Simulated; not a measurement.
# Sn (Immm): notebook, part 2 of 2

Earlier steps stand in the parts before.

## (5) Band structure, RPBE

Input file input.yaml:

```yaml
crystal:
  lattice:
    - [-1.726539, 1.775547, 2.338342]
    - [1.726539, -1.775547, 2.338342]
    - [1.726539, 1.775547, -2.338342]
  atoms:
    - { symbol: Sn, position: [0.0, 0.0, 0.0] }
hamiltonian:
  xc: rpbe
  pseudopotentials: { kind: paw }
kpoints:
  mp_grid: { grid: [11, 11, 11] }
  band_path:
    path:
      - [[0.0, 0.0, 0.0], [-0.3862939988, 0.3862939988, 0.3862939988], [-0.2804352521, 0.2804352521, 0.4921527456], [0.0, 0.0, 0.5], [0.25, 0.25, 0.25], [0.0, 0.5, 0.0], [0.3862939988, 0.6137060012, -0.3862939988], [0.5, 0.5, -0.5], [0.0, 0.0, 0.0], [0.3941412533, -0.3941412533, 0.3941412533], [0.5, 0.0, 0.0], [0.25, 0.25, 0.25]]
      - [[0.2804352521, -0.2804352521, 0.5078472544], [0.3941412533, -0.3941412533, 0.3941412533]]
      - [[0.6058587467, 0.3941412533, -0.3941412533], [0.5, 0.5, -0.5]]
    npoints: 14
scf:
  occupations: { method: fermi_dirac, width: 0.05 }
  n_extra_bands: 6
output:
  forces: true
  stress: true
  eigenvalues: true
  fatbands: false
```

Potentials or basis: built-in PAW.

Run with:

```console
$ dft run input.yaml --threads 2 --pin off --max-ram 5632MiB --backend cpu --events-out ev --progress --plain --runs-dir out
```

Output:

```text
Warning: RAYON_NUM_THREADS=2 ignored (pool sized by the plan → 2); use --threads N
scf.n_extra_bands = 6 over 7 filled bands (N_el = 14.0): the run solves 13 bands
Engine: dft, aarch64-unknown-linux-gnu
Pseudopotentials: kind: paw
Pseudopotential: Sn, paw, valence charge 14, recommended cutoff 420 eV (normal), Sn.paw
Functional definition: RPBE
  parameter kappa = 0.804
  parameter beta = 0.06672455060314922
  exchange = rpbe_x(kappa = kappa, mu = beta*pi^2/3)
  correlation = pbe_c(beta = beta)
Crystal: 1 atoms, lattice volume = 28.673 Å³
Basis set: ecut = 420 eV, 547 PW (Γ), exchange–correlation on 48×48×48 points (8 copies of the dense FFT grid, shifted against one another)
Bands: 13, of which v1, the nominal top of the filled ones, is band 7 counted from 1 (6 counted from 0)
Symmetry: 8 space group operations
Space group: Immm (ITA 71), of the structure as read, at distance tolerance 3.1e-5 Å
k-points: 216 of 1331
Non-local potential: Sn, projectors of the file, l = 0: 2, l = 1: 2, l = 2: 2, l = 3: 2
PAW form: soft (Blöchl's): semilocal exchange-correlation on the pseudo side does not see the compensation charge
PAW frozen core: Sn, regenerated for the run's functional, and the local potential with it (the file was generated under x = pbe(κ = 0.804, μ = 0.2195149727645171), c = pbe(β = 0.06672455060314922))
PAW one-centre angular grid: Sn, 590 points (default); XC on 64 Gauss nodes
Initial density: superposition of atomic densities (neutral atoms: chi_scale 0, normalization atom), corrected by the library's trained network
Initial wavefunctions: pseudopotential atomic-orbital guess
Functional: x = rpbe, c = pbe(β = 0.06672455060314922)
SCF iter   1: F=—  HF=-6032.710982 eV  |F-HF|=—  |Δ(HF+E_count)|=         —  Δρ=2.17e-3  dr2=7.64e-4  ethr=1.77e-3  ⟨swp⟩=5.8  Hψ=16357  notcnv=0  defer=55
preconditioner: auto → none  [metal: Δε(μ)=0.033 eV  Ē_g=25.648 eV  σ=0.050 eV  W_gap=0.16  n_scr=8 (ndim 8)  ℏωp=25.9 eV  f_vac=0.000  D(μ)=0.43/eV (n_scr^D=0)  sad-step TF]
SCF iter   2: F=—  HF=-6032.710230 eV  |F-HF|=—  |Δ(HF+E_count)|=   7.52e-4  Δρ=1.01e-3  dr2=1.73e-4  ethr=5.46e-6  ⟨swp⟩=2.0  Hψ=5877  notcnv=0  defer=72
SCF iter   3: F=—  HF=-6032.710248 eV  |F-HF|=—  |Δ(HF+E_count)|=   1.88e-5  Δρ=2.64e-4  dr2=1.36e-5  ethr=1.23e-6  ⟨swp⟩=2.0  Hψ=3836  notcnv=0  defer=72
SCF iter   4: F=—  HF=-6032.710252 eV  |F-HF|=—  |Δ(HF+E_count)|=   3.20e-6  Δρ=1.98e-5  dr2=7.29e-8  ethr=9.69e-8  ⟨swp⟩=2.1  Hψ=3766  notcnv=0  defer=72
iter 5 did not close the SCF: its close was put off for the readings that it lacked (scf_convergence_deferred on its scf_iter line)
SCF iter   5: F=-6032.710252 eV  HF=-6032.710252 eV  |F-HF|=2.09e-10  |Δ(HF+E_count)|=   6.27e-9  Δρ=1.69e-6  dr2=6.64e-10  ethr=5.21e-10  ⟨swp⟩=2.0  Hψ=4033  notcnv=0  defer=72
SCF iter   6: F=-6032.710252 eV  HF=-6032.710252 eV  |F-HF|=1.82e-12  |Δ(HF+E_count)|=  2.43e-10  Δρ=1.47e-7  dr2=2.71e-12  ethr=4.74e-12  ⟨swp⟩=4.1  Hψ=9683  notcnv=0
SCF 1 converged in 6 iterations: F = -6032.710252 eV  dr2 = 2.71e-12
NSCF: frozen V_eff on 185 k-points
SCF converged after 6 iterations
Free energy (F): -6032.710252 eV
Harris-Foulkes:  -6032.710252 eV  (|F-HF|=1.82e-12)
Internal energy: -6032.706651 eV  (E = F + TS)
E sigma→0 (E₀):  -6032.708451 eV
Entropy (-TS):   -0.003601 eV (-3.601 meV/atom)
Fermi energy:    10.263683 eV
--- Per-component energies (eV) ---
  E_band       = -89.807700
  E_kinetic    = 184.930628
  E_local      = -859.982349  (includes V_loc(G=0)·N_el)
  E_nonlocal   = -33.470655
  E_hartree    = 533.162049
  E_xc         = -383.204766
  E_vxc        = -95.171935  (∫ρ·V_xc dr)
  E_paw        = -4142.649101  (= ΣΔE_a)
  E_vpaw       = -352.437510  (= ΣTr[D̂ρ^β])
  E_aug_tail   = -0.000000  (compensation charges beyond the density's cutoff)
  E_ewald      = -1331.518734
  E_core_change = 0.026277  (= ΣΔE_core)
  E_smearing   = -0.003601  (= −TS)
  E_closure    = -0.000000  (closes the sum)
  Σ components = -6032.710252   (vs F -6032.710252, Δ=0.00e0)
--- Forces (eV/Å), atoms counted from 1 ---
  atom   1  Sn     0.00000000     0.00000000     0.00000000
  max |Σ_I F_I| component: 0.00e0 eV/Å
--- Stress (GPa, compression-positive) ---
        0.973456      -0.000000      -0.000000
       -0.000000      -0.744793       0.000000
       -0.000000       0.000000       0.668771
  P = ⅓ Tr σ = 0.2991 GPa (2.991 kbar)
--- Band table (eV; the first three rows and the last of 216) ---
  k-point 0: bands = ["-11.3663", "-11.3513", "-11.3331", "-11.3050", "-11.2692", "-0.4901", "17.3408", "17.4826", "17.8935", "20.8192", "21.3256", "21.8402", "21.9919"]
  k-point 1: bands = ["-11.3664", "-11.3437", "-11.3244", "-11.3073", "-11.2682", "-0.2811", "16.5435", "16.5754", "16.9922", "19.4805", "22.0792", "22.6825", "22.9740"]
  k-point 2: bands = ["-11.3785", "-11.3184", "-11.3110", "-11.3006", "-11.2615", "0.3463", "14.8279", "15.0856", "15.3758", "18.1412", "19.2458", "25.0067", "25.0649"]
  k-point 215: bands = ["-11.4073", "-11.3679", "-11.2344", "-11.2047", "-11.2034", "5.8868", "7.3026", "11.1191", "11.6084", "14.9987", "16.8608", "28.6620", "29.9127"]
```

Run time: 3.4 s. Hardware: 2 threads of Arm Neoverse V1, shared host; peak memory 0.34 GiB.

What came out:

| Property | Result |
| --- | --- |
| Free energy | -6032.7103 eV |
| Pressure | 0.3 GPa |
| Band gap on the k mesh | none (metal or under the smearing width) |

Levels at the corners of the path, in eV from the Fermi level:
```csv
point,band 3,band 4,band 5,band 6,band 7,band 8,band 9,band 10,band 11,band 12
Γ,-21.60,-21.57,-21.53,-10.75,7.08,7.22,7.63,10.56,11.06,11.58
X,-21.52,-21.50,-21.48,-4.51,-2.33,-1.20,1.95,5.21,10.23,16.56
L,-21.56,-21.52,-21.46,-4.46,-1.74,-1.47,0.01,9.20,10.63,12.87
T,-21.49,-21.48,-21.46,-5.17,-3.58,2.08,2.46,5.50,5.85,19.00
W,-21.58,-21.53,-21.48,-4.77,-1.75,-1.54,-0.35,11.49,12.78,12.81
R,-21.59,-21.48,-21.48,-6.56,-4.34,4.86,5.73,9.16,9.60,10.01
X1,-21.52,-21.50,-21.48,-4.51,-2.33,-1.20,1.95,5.21,10.23,16.56
Z,-21.49,-21.46,-21.46,-4.40,-3.08,1.23,1.87,4.58,5.40,19.01
Γ,-21.60,-21.57,-21.53,-10.75,7.08,7.22,7.63,10.56,11.06,11.58
Y,-21.51,-21.49,-21.48,-4.66,-2.47,-1.18,2.45,5.69,8.84,17.01
S,-21.60,-21.50,-21.48,-6.81,-4.41,5.28,6.04,9.64,10.05,10.15
W,-21.58,-21.53,-21.48,-4.77,-1.75,-1.54,-0.35,11.49,12.78,12.81
L1,-21.56,-21.52,-21.46,-4.46,-1.74,-1.47,0.01,9.20,10.63,12.87
Y,-21.51,-21.49,-21.48,-4.66,-2.47,-1.18,2.45,5.69,8.84,17.01
Y1,-21.51,-21.49,-21.48,-4.66,-2.47,-1.18,2.45,5.69,8.84,17.01
Z,-21.49,-21.46,-21.46,-4.40,-3.08,1.23,1.87,4.58,5.40,19.01
```

Caveat: spin-orbit coupling is left out, which moves the levels of the heavy elements; the PAW data sets come from PBE, with cores solved anew for the run's functional, which leaves a small shift of forces and pressure.

## (6) Band structure, revPBE

Edit input.yaml of step 5 so:

```diff
@@ -8,3 +8,3 @@
 hamiltonian:
-  xc: rpbe
+  xc: revpbe
   pseudopotentials: { kind: paw }
```

Potentials or basis: built-in PAW.

Run with:

```console
$ dft run input.yaml --threads 2 --pin off --max-ram 5632MiB --backend cpu --events-out ev --progress --plain --runs-dir out
```

Output:

```text
Warning: RAYON_NUM_THREADS=2 ignored (pool sized by the plan → 2); use --threads N
scf.n_extra_bands = 6 over 7 filled bands (N_el = 14.0): the run solves 13 bands
[... 3 set-up lines as earlier in the session ...]
Functional definition: revPBE
  parameter kappa = 1.245
[... 1 set-up line as earlier in the session ...]
  exchange = pbe_x(kappa = kappa, mu = beta*pi^2/3)
[... 1 set-up line as earlier in the session ...]
Crystal: 1 atoms, lattice volume = 28.673 Å³
Basis set: ecut = 420 eV, 547 PW (Γ), exchange–correlation on 48×48×48 points (8 copies of the dense FFT grid, shifted against one another)
Bands: 13, of which v1, the nominal top of the filled ones, is band 7 counted from 1 (6 counted from 0)
[... 2 set-up lines as earlier in the session ...]
k-points: 216 of 1331
[... 6 set-up lines as earlier in the session ...]
Functional: x = revpbe(κ = 1.245, μ = 0.2195149727645171), c = pbe(β = 0.06672455060314922)
SCF iter   1: F=—  HF=-6030.244917 eV  |F-HF|=—  |Δ(HF+E_count)|=         —  Δρ=1.61e-3  dr2=4.72e-4  ethr=1.77e-3  ⟨swp⟩=5.8  Hψ=16355  notcnv=0  defer=52
preconditioner: auto → none  [metal: Δε(μ)=0.033 eV  Ē_g=25.631 eV  σ=0.050 eV  W_gap=0.16  n_scr=8 (ndim 8)  ℏωp=25.9 eV  f_vac=0.000  D(μ)=0.42/eV (n_scr^D=0)  sad-step TF]
SCF iter   2: F=—  HF=-6030.244283 eV  |F-HF|=—  |Δ(HF+E_count)|=   6.34e-4  Δρ=7.55e-4  dr2=1.13e-4  ethr=3.37e-6  ⟨swp⟩=2.0  Hψ=5891  notcnv=0  defer=71
SCF iter   3: F=—  HF=-6030.244305 eV  |F-HF|=—  |Δ(HF+E_count)|=   2.14e-5  Δρ=2.24e-4  dr2=1.12e-5  ethr=8.06e-7  ⟨swp⟩=1.1  Hψ=2558  notcnv=0  defer=71
SCF iter   4: F=—  HF=-6030.244308 eV  |F-HF|=—  |Δ(HF+E_count)|=   3.75e-6  Δρ=1.73e-5  dr2=5.87e-8  ethr=7.99e-8  ⟨swp⟩=2.6  Hψ=3710  notcnv=0  defer=71
iter 5 did not close the SCF: its close was put off for the readings that it lacked (scf_convergence_deferred on its scf_iter line)
SCF iter   5: F=-6030.244308 eV  HF=-6030.244308 eV  |F-HF|=1.50e-10  |Δ(HF+E_count)|=   8.86e-9  Δρ=1.87e-6  dr2=7.37e-10  ethr=4.19e-10  ⟨swp⟩=2.0  Hψ=4030  notcnv=0  defer=71
SCF iter   6: F=-6030.244308 eV  HF=-6030.244308 eV  |F-HF|=1.82e-12  |Δ(HF+E_count)|=  1.36e-10  Δρ=2.26e-7  dr2=1.04e-11  ethr=5.26e-12  ⟨swp⟩=4.4  Hψ=9762  notcnv=0
SCF 1 converged in 6 iterations: F = -6030.244308 eV  dr2 = 1.04e-11
NSCF: frozen V_eff on 185 k-points
SCF converged after 6 iterations
Free energy (F): -6030.244308 eV
Harris-Foulkes:  -6030.244308 eV  (|F-HF|=1.82e-12)
Internal energy: -6030.240726 eV  (E = F + TS)
E sigma→0 (E₀):  -6030.242517 eV
Entropy (-TS):   -0.003582 eV (-3.582 meV/atom)
Fermi energy:    10.230731 eV
--- Per-component energies (eV) ---
  E_band       = -90.103527
  E_kinetic    = 185.031638
  E_local      = -860.230534  (includes V_loc(G=0)·N_el)
  E_nonlocal   = -33.282181
  E_hartree    = 533.072347
  E_xc         = -383.060675
  E_vxc        = -95.405301  (∫ρ·V_xc dr)
  E_paw        = -4140.271605  (= ΣΔE_a)
  E_vpaw       = -352.361930  (= ΣTr[D̂ρ^β])
  E_aug_tail   = -0.000000  (compensation charges beyond the density's cutoff)
  E_ewald      = -1331.518734
  E_core_change = 0.019018  (= ΣΔE_core)
  E_smearing   = -0.003582  (= −TS)
  E_closure    = 0.000000  (closes the sum)
  Σ components = -6030.244308   (vs F -6030.244308, Δ=0.00e0)
--- Forces (eV/Å), atoms counted from 1 ---
  atom   1  Sn     0.00000000     0.00000000     0.00000000
  max |Σ_I F_I| component: 0.00e0 eV/Å
--- Stress (GPa, compression-positive) ---
        0.599839      -0.000000      -0.000000
       -0.000000      -1.111463       0.000000
       -0.000000       0.000000       0.299847
  P = ⅓ Tr σ = -0.0706 GPa (-0.706 kbar)
--- Band table (eV; the first three rows and the last of 216) ---
  k-point 0: bands = ["-11.3816", "-11.3666", "-11.3484", "-11.3200", "-11.2842", "-0.5259", "17.2950", "17.4376", "17.8468", "20.8000", "21.3025", "21.8159", "21.9684"]
  k-point 1: bands = ["-11.3817", "-11.3590", "-11.3396", "-11.3223", "-11.2832", "-0.3169", "16.4999", "16.5341", "16.9480", "19.4603", "22.0539", "22.6567", "22.9457"]
  k-point 2: bands = ["-11.3939", "-11.3335", "-11.3263", "-11.3157", "-11.2765", "0.3102", "14.7839", "15.0470", "15.3362", "18.1215", "19.2228", "24.9733", "25.0365"]
  k-point 215: bands = ["-11.4227", "-11.3831", "-11.2493", "-11.2197", "-11.2184", "5.8410", "7.2720", "11.0860", "11.5724", "14.9756", "16.8363", "28.6338", "29.8779"]
```

Wall time 3.3 s (2 threads of Arm Neoverse V1, shared host); peak memory 0.34 GiB.

Results:

```
Free energy            : -6030.2443 eV
Pressure               : -0.1 GPa
Band gap on the k mesh : none (metal or under the smearing width)
```

Levels at the corners of the path, in eV from the Fermi level:
```tsv
point	band 3	band 4	band 5	band 6	band 7	band 8	band 9	band 10	band 11	band 12
Γ	-21.58	-21.55	-21.51	-10.76	7.06	7.21	7.62	10.57	11.07	11.59
X	-21.50	-21.48	-21.47	-4.53	-2.33	-1.20	1.94	5.22	10.24	16.56
L	-21.54	-21.51	-21.44	-4.48	-1.74	-1.46	0.01	9.20	10.64	12.88
T	-21.48	-21.46	-21.44	-5.18	-3.58	2.08	2.45	5.50	5.86	19.00
W	-21.56	-21.51	-21.47	-4.79	-1.74	-1.54	-0.34	11.49	12.79	12.82
R	-21.57	-21.47	-21.46	-6.57	-4.34	4.85	5.72	9.16	9.61	10.02
X1	-21.50	-21.48	-21.47	-4.53	-2.33	-1.20	1.94	5.22	10.24	16.56
Z	-21.48	-21.45	-21.44	-4.41	-3.08	1.23	1.86	4.59	5.41	19.02
Γ	-21.58	-21.55	-21.51	-10.76	7.06	7.21	7.62	10.57	11.07	11.59
Y	-21.49	-21.48	-21.46	-4.67	-2.46	-1.17	2.45	5.70	8.85	17.02
S	-21.58	-21.48	-21.46	-6.82	-4.40	5.27	6.02	9.65	10.06	10.16
W	-21.56	-21.51	-21.47	-4.79	-1.74	-1.54	-0.34	11.49	12.79	12.82
L1	-21.54	-21.51	-21.44	-4.48	-1.74	-1.46	0.01	9.20	10.64	12.88
Y	-21.49	-21.48	-21.46	-4.67	-2.46	-1.17	2.45	5.70	8.85	17.02
Y1	-21.49	-21.48	-21.46	-4.67	-2.46	-1.17	2.45	5.70	8.85	17.02
Z	-21.48	-21.45	-21.44	-4.41	-3.08	1.23	1.86	4.59	5.41	19.02
```

Caveat: spin-orbit coupling is left out, which moves the levels of the heavy elements; the PAW data sets come from PBE, with cores solved anew for the run's functional, which leaves a small shift of forces and pressure.

## (7) Summary

```tsv
level	spin	k mesh	gap on the mesh (eV)	pressure (GPa)
LDA	SOC, no magnetisation	8 × 8 × 8	none	-4.9
PBEsol	off	11 × 11 × 11	none	-3.6
PBEsol	SOC, no magnetisation	8 × 8 × 8	none	-3.8
RPBE	off	11 × 11 × 11	none	0.3
revPBE	off	11 × 11 × 11	none	-0.1
```

Alike in all rows: task band structure; potentials or basis built-in PAW; cell as given; cutoff (eV) 420; smearing fermi-dirac 0.05 eV.

Every run on the cell as given and a fine mesh finds a metal. The pressure there spans -4.9 GPa (LDA) to 0.3 GPa (RPBE); a positive pressure means that this level wants a larger cell, a negative one a smaller.

Caveats: the PAW data sets come from PBE, with cores solved anew for the run's functional, which leaves a small shift of forces and pressure; spin-orbit coupling is left out, which moves the levels of the heavy elements (some runs).

Absolute energies hang on the potentials; compare differences alone.
